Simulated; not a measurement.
## Two inputs for SrY₂S₄

This input was run with an electronic-structure code:

```yaml
crystal:
  lattice:
    - [-4.274029, 4.274029, 4.263064]
    - [4.274029, -4.274029, 4.263064]
    - [4.274029, 4.274029, -4.263064]
  atoms:
    - { symbol: Sr, position: [0.25, 0.75, 0.5] }
    - { symbol: Sr, position: [0.5, 0.5, 0.0] }
    - { symbol: "Y", position: [0.375, 0.245187, 0.370187] }
    - { symbol: "Y", position: [0.754813, 0.125, 0.129813] }
    - { symbol: "Y", position: [0.875, 0.004813, 0.629813] }
    - { symbol: "Y", position: [0.995187, 0.625, 0.870187] }
    - { symbol: S, position: [0.989084, 0.888102, 0.246079] }
    - { symbol: S, position: [0.638102, 0.239084, 0.746079] }
    - { symbol: S, position: [0.256995, 0.010916, 0.899018] }
    - { symbol: S, position: [0.642023, 0.743005, 0.753921] }
    - { symbol: S, position: [0.493005, 0.892023, 0.253921] }
    - { symbol: S, position: [0.107977, 0.361898, 0.600982] }
    - { symbol: S, position: [0.760916, 0.506995, 0.399018] }
    - { symbol: S, position: [0.111898, 0.357977, 0.100982] }
kpoints:
  mp_grid: { grid: [1, 1, 1] }
scf:
  occupations: { method: fermi_dirac, width: 0.02 }
  max_iter: 75
hamiltonian:
  xc: pbe
  pseudopotentials: { kind: paw, frozen_core: stored }
output:
  forces: true
  stress: true
  populations: true
  efg: { quadrupole_moments_barn: { Sr: 0.305, S: -0.0694 } }
```

It converged. Of its output the block on the nuclei alone is shown, without the SCF iterations, energies, forces and stress (one atom of each set):

```
--- PAW observables at the nuclei: V_zz in 10²¹ V/m², potentials from the cell's mean, atoms counted from 1 ---
  atom   1  Sr V_zz =    +4.631878   η = 0.0000   by run symmetry: allowed   C_q = +34.1595 MHz
            electrostatic potential = -5510.287186 V   contact ρ = none
  atom   3  Y  V_zz =    +8.979605   η = 0.2893   by run symmetry: allowed
            electrostatic potential = -5713.559835 V   contact ρ = none
  atom   7  S  V_zz =    -1.921305   η = 0.6748   by run symmetry: allowed   C_q = +3.2241 MHz
            electrostatic potential = -1636.539707 V   contact ρ = none
```

Task: Can these gradients be trusted, and how do they compare with a run on standard settings?

Result: No. Against the standard input the change is `kpoints.mp_grid.grid`: [5, 5, 5] → [1, 1, 1]; `scf.max_iter`: not typed → 75. A site carries the number of its first atom; V_zz in 10²¹ V/m².

| site | atom | V_zz standard | η standard | V_zz here | η here |
| --- | --- | --- | --- | --- | --- |
| Sr | 1 | 3.23 | 0.00 | 4.63 | 0.00 |
| Y | 3 | 6.79 | 0.49 | 8.98 | 0.29 |
| S | 7 | 2.43 | 0.68 | -1.92 | 0.67 |

The largest change of V_zz along a kept axis is on Y, from 6.79 to 8.98. In per cent, |V_zz| changes by +44 on Sr, +32 on Y (all sites that start above 0.5, bar those whose gradient vanishes or changes sign or whose main axis turns by over 40°). Where |V_zz| stays above 0.1 and the axes keep their order, η moves most on Y, from 0.49 to 0.29. On S the largest principal value lies along another axis in the second run, so the two V_zz can't be compared directly. At these positions the changed run has forces up to 0.4 eV/Å, so its atoms aren't at their own equilibrium. SCF iterations: 7 and 7. The changed input holds the Γ point alone as its k-mesh, so its numbers aren't properties of the crystal.

On the reference run: Without spin–orbit coupling (the program notes it for Sr and Y) the gradients can shift by some per cent, and by up to a factor of two, as the program warns.

Timing: of two timed runs behind this (inputs of 14 atoms), the shorter took 2 s of wall time and the longer 32 s, on one thread of Intel Xeon Platinum 8488C (Sapphire Rapids). Launch command: `dft run input.yaml --threads 1 --pin off --max-ram 3072MiB --backend cpu --events-out ev --progress --plain --runs-dir out`. The hosts were shared, so the times are rough. The program was a development build.
